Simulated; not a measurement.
## KSrCO3F: do the settings matter for the field gradients?

This input was run with an electronic-structure code:

```yaml
crystal:
  lattice:
    - [5.2598, 0.0, 0.0]
    - [-2.6299, 4.5551204188, 0.0]
    - [0.0, 0.0, 4.6956]
  atoms:
    - { symbol: K, position: [0.0, 0.0, 0.0] }
    - { symbol: Sr, position: [0.6666666667, 0.3333333333, 0.5] }
    - { symbol: C, position: [0.3333333333, 0.6666666667, 0.5] }
    - { symbol: O, position: [0.6181478197, 0.8090739099, 0.5] }
    - { symbol: O, position: [0.1909260901, 0.3818521803, 0.5] }
    - { symbol: O, position: [0.1909260901, 0.8090739099, 0.5] }
    - { symbol: F, position: [0.6666666667, 0.3333333333, 0.0] }
kpoints:
  mp_grid: { grid: [1, 1, 1] }
scf:
  occupations: { method: fermi_dirac, width: 0.02 }
hamiltonian:
  xc: pbesol
  pseudopotentials: { kind: paw }
output:
  forces: true
  stress: true
  populations: true
  efg:
    quadrupole_moments_barn: { K: 0.0603, Sr: 0.305, O: -0.02558 }
    contact_densities: true
```

It converged. Of its output the block on the nuclei alone is shown, without the SCF iterations, energies, forces and stress (one atom of each set):

```
--- PAW observables at the nuclei: V_zz in 10²¹ V/m², potentials from the cell's mean, atoms counted from 1 ---
  atom   1  K  V_zz =    -0.359801   η = 0.0000   by run symmetry: allowed   C_q = -0.5246 MHz
            electrostatic potential = -2064.221882 V   contact ρ = 34663.997518 e/Å³
  atom   2  Sr V_zz =    -6.287485   η = 0.0000   by run symmetry: allowed   C_q = -46.3694 MHz
            electrostatic potential = -5506.647370 V   contact ρ = 400361.700399 e/Å³
  atom   3  C  V_zz =    +2.939855   η = 0.0000   by run symmetry: allowed
            electrostatic potential = -409.004892 V   contact ρ = 859.218973 e/Å³
  atom   4  O  V_zz =   -12.997913   η = 0.7508   by run symmetry: allowed   C_q = +8.0395 MHz
            electrostatic potential = -620.234143 V   contact ρ = 2140.273230 e/Å³
  atom   7  F  V_zz =    -6.293847   η = 0.0000   by run symmetry: allowed
            electrostatic potential = -737.194611 V   contact ρ = 3106.004839 e/Å³
```

Question: Can these gradients be trusted, and how do they compare with a run on standard settings?

Answer: Not as converged values. Against the standard input the change is `kpoints.mp_grid.grid`: [4, 4, 4] → [1, 1, 1]; `hamiltonian.xc`: pbe → pbesol. A site carries the number of its first atom; V_zz in 10²¹ V/m².

```csv
site,V_zz standard,η standard,V_zz here,η here
K,-1.89,0.00,-0.36,0.00
Sr,-2.96,0.00,-6.29,0.00
C,2.69,0.00,2.94,0.00
O,10.98,0.95,-13.00,0.75
F,-0.68,0.00,-6.29,0.00
```

The largest change of V_zz along a kept axis is on F, from -0.68 to -6.29. On O the largest principal value lies along another axis in the second run, so the two V_zz can't be compared directly. At these positions, which the reference run relaxed to, the changed run has forces up to 1.8 eV/Å, so its atoms aren't at their own equilibrium. Its pressure is 6 GPa, against 2 GPa in the reference run. In the changed run the k-mesh is coarser than the standard one, so its values aren't converged ones.

On the reference run: Without spin–orbit coupling (the program notes it for Sr) the gradients can shift by some per cent, and by up to a factor of two, as the program warns.

Cost: of two timed runs behind this (inputs of 7 atoms), the shorter needed 4.9 s of wall time and the longer 19 s, on one thread of Intel Xeon Platinum 8259CL (Skylake/Cascade Lake). Launch command: `dft run input.yaml --threads 1 --pin off --max-ram 3072MiB --backend cpu --events-out ev --progress --plain --runs-dir out`. The hosts were shared, and the program was a development build.
